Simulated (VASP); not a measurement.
# TiS (P-6m2) in VASP: a series of runs

The runs below take TiS through single point, with PBE0(alpha), PBE.

Everything below comes from runs of VASP 6.6.1. Logs are shortened: lines on timing, memory, paths and dates and some standing lists are left out, and cuts for length are marked.

## 1. The crystal as given

It takes space group P-6m2 (No. 187, hexagonal). The conventional cell has a = 3.267 Å, b = 3.267 Å, c = 3.217 Å, α = 90.00°, β = 90.00°, γ = 120.00°. Around Ti (site symmetry -6m2) lie 6 S at 2.48 Å. Around S (site symmetry -6m2) lie 6 Ti at 2.48 Å.

The cell comes from a database or a generator and needn't be the stable form of this composition.

## 2. Single point, PBE0(alpha)

File POSCAR:

```
TiS
1.0
    3.2671707815      0.0000000000      0.0000000000
   -1.6335853908      2.8294528953      0.0000000000
    0.0000000000      0.0000000000      3.2170621100
Ti S
1 1
Direct
    0.6666666667      0.3333333333      0.0000000000
    0.0000000000      0.0000000000      0.5000000000
```

File INCAR.step1:

```
SYSTEM = TiS
PREC = Accurate
ENCUT = 520
EDIFF = 1E-5
ISMEAR = -1
SIGMA = 0.05
LREAL = .FALSE.
LASPH = .TRUE.
NELM = 60
ALGO = Normal
ISIF = 2
LWAVE = .TRUE.
LCHARG = .FALSE.
NBANDS = 16
GGA = PE
```

File INCAR.step2:

```
SYSTEM = TiS
PREC = Accurate
ENCUT = 520
EDIFF = 1E-6
ISMEAR = -1
SIGMA = 0.05
LREAL = .FALSE.
LASPH = .TRUE.
NELM = 60
ALGO = Normal
ISIF = 2
LWAVE = .FALSE.
LCHARG = .FALSE.
GGA = PE
LHFCALC = .TRUE.
AEXX = 0.4
PRECFOCK = Fast
HFRCUT = -1
NBANDS = 16
ISTART = 1
```

File KPOINTS:

```
Automatic mesh
0
G
  5 5 4
  0 0 0
```

Potentials or basis: VASP PAW PBE potentials, release 64 (Ti_sv, S).

Command:

```sh
$ cat potpaw_PBE.64/Ti_sv/POTCAR potpaw_PBE.64/S/POTCAR > POTCAR
$ cp INCAR.step1 INCAR
$ mpirun -np 1 vasp_std > vasp.out
$ cp INCAR.step2 INCAR
$ mpirun -np 1 vasp_std > vasp.out
```

OUTCAR:

```text
SYSTEM = TiS
   PREC = Accurate
   ENCUT = 520
   EDIFF = 1E-6
   ISMEAR = -1
   LREAL = .FALSE.
   LASPH = .TRUE.
   NELM = 60
   ISIF = 2
   GGA = PE
   LHFCALC = .TRUE.
   AEXX = 0.4
   PRECFOCK = Fast
   ISTART = 1

 ion  position               nearest neighbor table
   1  0.667  0.333  0.000-   2 2.48   2 2.48   2 2.48   2 2.48   2 2.48   2 2.48
   2  0.000  0.000  0.500-   1 2.48   1 2.48   1 2.48   1 2.48   1 2.48   1 2.48

  LATTYP: Found a hexagonal cell.
 ALAT       =     3.2671707815
 C/A-ratio  =     0.9846629776

  Lattice vectors:

 A1 = (   3.2671707815,   0.0000000000,   0.0000000000)
 A2 = (  -1.6335853908,   2.8294528953,   0.0000000000)
 A3 = (   0.0000000000,   0.0000000000,   3.2170621100)

Analysis of symmetry for initial positions (statically):
=====================================================================
 Subroutine PRICEL returns:
 Original cell was already a primitive cell.

 Routine SETGRP: Setting up the symmetry group for a
 hexagonal supercell.

 Subroutine GETGRP returns: Found 12 space group operations
 (whereof 12 operations were pure point group operations)
 out of a pool of 24 trial point group operations.

The static configuration has the point symmetry D_3h.

Analysis of symmetry for dynamics (positions and initial velocities):
=====================================================================
 Subroutine PRICEL returns:
 Original cell was already a primitive cell.

 Routine SETGRP: Setting up the symmetry group for a
 hexagonal supercell.

 Subroutine GETGRP returns: Found 12 space group operations
 (whereof 12 operations were pure point group operations)
 out of a pool of 24 trial point group operations.

The dynamic configuration has the point symmetry D_3h.

 Subroutine INISYM returns: Found 12 space group operations
 (whereof 12 operations are pure point group operations),
 and found     1 'primitive' translations

----------------------------------------------------------------------------------------

                                     Primitive cell

  volume of cell :      29.7395

  direct lattice vectors                    reciprocal lattice vectors
     3.267170781  0.000000000  0.000000000     0.306075215  0.176712608  0.000000000
    -1.633585391  2.829452895  0.000000000     0.000000000  0.353425216  0.000000000
     0.000000000  0.000000000  3.217062110     0.000000000  0.000000000  0.310842615

  length of vectors
     3.267170781  3.267170782  3.217062110     0.353425216  0.353425216  0.310842615

  position of ions in fractional coordinates (direct lattice)
     0.666666667  0.333333333  0.000000000
     0.000000000  0.000000000  0.500000000

  ion indices of the primitive-cell ions
   primitive index   ion index
                 1           1
                 2           2

----------------------------------------------------------------------------------------

 KPOINTS: Automatic mesh

Automatic generation of k-mesh.
 Grid dimensions read from file:
 generate k-points for:    5    5    4

 Generating k-lattice:

  Cartesian coordinates                     Fractional coordinates (reciprocal lattice)
     0.061215043  0.035342522  0.000000000     0.200000000  0.000000000  0.000000000
     0.000000000  0.070685043  0.000000000     0.000000000  0.200000000  0.000000000
     0.000000000  0.000000000  0.077710654     0.000000000  0.000000000  0.250000000

  Length of vectors
     0.070685043  0.070685043  0.077710654

  Shift w.r.t. Gamma in fractional coordinates (k-lattice)
     0.000000000  0.000000000  0.000000000

 Subroutine IBZKPT returns following result:
 ===========================================

 Found     15 irreducible k-points:

 Following reciprocal coordinates:
            Coordinates               Weight
  0.000000  0.000000  0.000000      1.000000
  0.200000 -0.000000  0.000000      6.000000
  0.400000  0.000000  0.000000      6.000000
  0.200000  0.200000  0.000000      6.000000
  0.400000  0.200000  0.000000      6.000000
  0.000000  0.000000  0.250000      2.000000
  0.200000 -0.000000  0.250000     12.000000
  0.400000  0.000000  0.250000     12.000000
  0.200000  0.200000  0.250000     12.000000
  0.400000  0.200000  0.250000     12.000000
  0.000000  0.000000  0.500000      1.000000
  0.200000 -0.000000  0.500000      6.000000
  0.400000  0.000000  0.500000      6.000000
  0.200000  0.200000  0.500000      6.000000
  0.400000  0.200000  0.500000      6.000000
   k-points           NKPTS =     15   k-points in BZ     NKDIM =    100   number of bands    NBANDS=     16
   number of dos      NEDOS =    301   number of ions     NIONS =      2
   total plane-waves  NPLWV =  13824
   dimension x,y,z NGX =    24 NGY =   24 NGZ =   24
   dimension x,y,z NGXF=    48 NGYF=   48 NGZF=   48
   ions per type =               1   1
   NGX,Y,Z   is equivalent  to a cutoff of  12.21, 12.21, 12.40 a.u.
   NGXF,Y,Z  is equivalent  to a cutoff of  24.42, 24.42, 24.80 a.u.
 SYSTEM =  TiS
   PREC   = accura    normal or accurate (medium, high low for compatibility)
   ISTART =      1    job   : 0-new  1-cont  2-samecut
   ICHARG =      0    charge: 1-file 2-atom 10-const
   ISPIN  =      1    spin polarized calculation?
   LNONCOLLINEAR =      F non collinear calculations
   LSORBIT =      F    spin-orbit coupling
   LASPH  =      T    aspherical Exc in radial PAW
   ENCUT  =  520.0 eV  38.22 Ry    6.18 a.u.   6.07  6.07  5.98*2*pi/ulx,y,z
   NELM   =     60;   NELMIN=  2; NELMDL=  0     # of ELM steps
   EDIFF  = 0.1E-05   stopping-criterion for ELM
   LREAL  =      F    real-space projection
   EDIFFG = 0.1E-04   stopping-criterion for IOM
   NSW    =      0    number of steps for IOM
   IBRION =     -1    ionic relax: 0-MD 1-quasi-New 2-CG
   NFREE  =      0    steps in history (QN), initial steepest desc. (CG)
   ISIF   =      2    stress and relaxation
   ISYM   =      3    0-nonsym 1-usesym 2-fastsym
   POTIM  = 0.5000    time-step for ionic-motion
   TEBEG  =    0.0;   TEEND  =   0.0 temperature during run
   PSTRESS=    0.0 pullay stress
   NELECT =      18.0000    total number of electrons
   NUPDOWN=      -1.0000    fix difference up-down
   EMIN   =  10.00;   EMAX   =-10.00  energy-range for DOS
   EFERMI =   0.00;   METHOD = LEGACY
   ISMEAR =    -1;   SIGMA  =   0.05  broadening in eV -4-tet -1-fermi 0-gaus
   EFERMI_NEDOS =   21; number of points for ismear=-14 and -15
   IALGO  =     38    algorithm
   IMIX   =      1    mixing-type and parameters
     AMIX     =   0.40;   BMIX     =  1.00
     AMIX_MAG =   1.60;   BMIX_MAG =  1.00
  volume/ion in A,a.u.               =      14.87       100.35
  Fermi-wavevector in a.u.,A,eV,Ry     =   1.384802  2.616897 26.091582  1.917677
  Thomas-Fermi vector in A             =   2.509272
   LORBIT       =      0    0 simple, 1 ext, 2 COOP (PROOUT), +10 PAW based schemes
   GGA     = PE    functional components
   LHFCALC =     T    Hartree Fock is set to
   PRECFOCK=fast      Normal, Fast or Accurate (Low or Medium for compatibility)
   ENCUT4O =  -1.0   cutoff for four orbital integrals eV
   NKREDX  =     1    reduce k-point grid by
   NKREDY  =     1    reduce k-point grid by
   NKREDZ  =     1    reduce k-point grid by
   AEXX    =    0.4000 exact exchange contribution
   HFSCREEN=    0.0000 screening length (either q_TF or 0.3 A-1)
   HFSCREENC=   0.0000 screening length for correlation (either q_TF or 0.3 A-1)
   ENCUTFOCK=  -1.0 apply spherical cutoff to Coloumb kernel
   IVDW    =     0    specifies the selected vdW correction
   LEPSILON=     F    determine dielectric tensor
   LRPA    =     F    only Hartree local field effects (RPA)
 non-spin polarized calculation
  energy-cutoff  :      520.00
  volume of cell :       29.74
 maximum number of plane-waves:       812
  NGX = 14; NGY = 14; NGZ = 14

 number of electron      17.9999995 magnetization

 Free energy of the ion-electron system (eV)
  ---------------------------------------------------
  ext. energy  EPLUGINS =         0.00000000
  ---------------------------------------------------
  free energy    TOTEN  =       -22.30822441 eV

  energy without entropy =      -22.30683510  energy(sigma->0) =      -22.30752976

 E-fermi :  10.0543     XC(G=0):  -7.7514

 val. band max:       10.0543184404   @ k =   0.0000   0.0000   0.2500
 cond. band min:      11.1339996777   @ k =   0.0000   0.0000   0.2500
 fundamental gap:      1.0796812372
 Fermi energy:        10.0543492566

 k-point     1 :       0.0000    0.0000    0.0000
  band No.  band energies     occupation
      1     -56.0374      2.00000
      2     -29.6856      2.00000
      3     -29.5341      2.00000
      4     -29.5341      2.00000
      5      -9.7524      2.00000
      6       5.0064      2.00000
[... 8 lines left out ...]
     15      19.6164      0.00000
     16      20.1582      0.00000

 k-point     2 :       0.2000   -0.0000    0.0000
  band No.  band energies     occupation
      1     -56.0270      2.00000
      2     -29.6683      2.00000
      3     -29.6184      2.00000
      4     -29.5460      2.00000
      5      -9.1788      2.00000
      6       2.8805      2.00000
[... 8 lines left out ...]
     15      19.3849      0.00000
     16      21.2470      0.00000

 k-point     3 :       0.4000    0.0000    0.0000
  band No.  band energies     occupation
      1     -56.0113      2.00000
      2     -29.7656      2.00000
      3     -29.6476      2.00000
      4     -29.5833      2.00000
      5      -7.9879      2.00000
      6       0.2109      2.00000
[... 8 lines left out ...]
     15      19.6885      0.00000
     16      22.0738      0.00000
[... 191 lines left out ...]
 k-point    14 :       0.2000    0.2000    0.5000
  band No.  band energies     occupation
      1     -56.0004      2.00000
      2     -29.8798      2.00000
      3     -29.6799      2.00000
      4     -29.5702      2.00000
      5      -7.3665      2.00000
      6       0.8198      2.00000
[... 8 lines left out ...]
     15      18.8226      0.00000
     16      19.4869      0.00000

 k-point    15 :       0.4000    0.2000    0.5000
  band No.  band energies     occupation
      1     -55.9887      2.00000
      2     -29.8648      2.00000
      3     -29.7235      2.00000
      4     -29.6178      2.00000
      5      -7.0357      2.00000
      6       1.3476      2.00000
[... 8 lines left out ...]
     15      17.0362      0.00000
     16      19.3456      0.00000

------------------------ aborting loop because EDIFF is reached ----------------------------------------

  FORCE on cell =-STRESS in cart. coord.  units (eV):
  Direction    XX          YY          ZZ          XY          YZ          ZX
  --------------------------------------------------------------------------------------
  -------------------------------------------------------------------------------------
  Total       -1.2325357     -1.2325357     -1.6031394      0.0000000      0.0000000     -0.0000000
  in kB      -66.4012623    -66.4012623    -86.3670593      0.0000000      0.0000000     -0.0000000
  external PRESSURE =     -73.0565279 kB  Pullay stress =       0.0000000 kB

 VOLUME and BASIS-vectors are now :
 -----------------------------------------------------------------------------
  energy-cutoff  :      520.00
  volume of cell :       29.74
      direct lattice vectors                 reciprocal lattice vectors
     3.267170781  0.000000000  0.000000000     0.306075215  0.176712608  0.000000000
    -1.633585391  2.829452895  0.000000000     0.000000000  0.353425216  0.000000000
     0.000000000  0.000000000  3.217062110     0.000000000  0.000000000  0.310842615

 POSITION                                       TOTAL-FORCE (eV/Angst)
 -----------------------------------------------------------------------------------
      1.63359      0.94315      0.00000         0.000000      0.000000      0.000000
      0.00000      0.00000      1.60853         0.000000      0.000000      0.000000
 -----------------------------------------------------------------------------------
    total drift:                               -0.000000      0.000023     -0.000000

  FREE ENERGIE OF THE ION-ELECTRON SYSTEM (eV)
  ---------------------------------------------------
  free  energy   TOTEN  =       -22.3082244095 eV

  energy  without entropy=      -22.3068351019  energy(sigma->0) =      -22.30752976
```

It took 3.9 min on 1 thread of AMD EPYC 9R45 (Zen 5), shared host; peak memory 0.11 GiB.

What came out:

| Quantity | Value |
| --- | --- |
| Free energy | -22.3082 eV |
| Pressure | -7.3 GPa |
| Band gap on the k mesh | none (metal or under the smearing width) |

Stress tensor (GPa, compression positive):
```
-6.64  0.00  0.00
 0.00 -6.64  0.00
 0.00  0.00 -8.64
```

Levels at points of the mesh, in eV from the Fermi level:
```csv
k point,band 7,band 8,band 9,band 10,band 11,band 12
"(0.00, 0.00, 0.00)",-5.05,-4.59,-3.73,2.96,2.96,3.93
"(0.00, 0.00, 0.50)",-4.17,-4.17,-0.44,-0.44,2.72,3.30
```

Caveat: the k mesh is coarse (spacing up to 0.49 Å⁻¹), so the values aren't converged, least of all with exact exchange; the PAW data sets were made with another functional, which shifts forces and pressure a little.

## 3. Single point, PBE0(alpha)

POSCAR is that of step 2.

INCAR.step1 is that of step 2.

INCAR.step2, as its differences from that of step 2:

```diff
@@ -15,3 +15,3 @@
 LHFCALC = .TRUE.
-AEXX = 0.4
+AEXX = 0.5
 PRECFOCK = Fast
```

KPOINTS is that of step 2.

Potentials or basis: VASP PAW PBE potentials, release 64 (Ti_sv, S).

Command:

```sh
$ cat potpaw_PBE.64/Ti_sv/POTCAR potpaw_PBE.64/S/POTCAR > POTCAR
$ cp INCAR.step1 INCAR
$ mpirun -np 1 vasp_std > vasp.out
$ cp INCAR.step2 INCAR
$ mpirun -np 1 vasp_std > vasp.out
```

It took 4.4 min on 1 thread of AMD EPYC 9R45 (Zen 5), shared host; peak memory 0.11 GiB.

Results (log left out):

```
Free energy            : -24.2424 eV
Pressure               : -9.0 GPa
Band gap on the k mesh : none (metal or under the smearing width)
```

Stress tensor (GPa, compression positive):
```
 -8.29   0.00   0.00
  0.00  -8.29   0.00
  0.00   0.00 -10.55
```

Levels at points of the mesh, in eV from the Fermi level:
```csv
k point,band 6,band 7,band 8,band 9,band 10,band 11,band 12,band 13
"(0.00, 0.00, 0.00)",-5.47,-5.47,-5.02,-4.07,3.47,3.47,4.33,4.33
"(0.00, 0.00, 0.50)",-11.55,-4.51,-4.51,-0.45,-0.45,3.05,3.74,3.74
```

Caveat: the k mesh is coarse (spacing up to 0.49 Å⁻¹), so the values aren't converged, least of all with exact exchange; the PAW data sets were made with another functional, which shifts forces and pressure a little.

(Continued in part 2 of 2.)
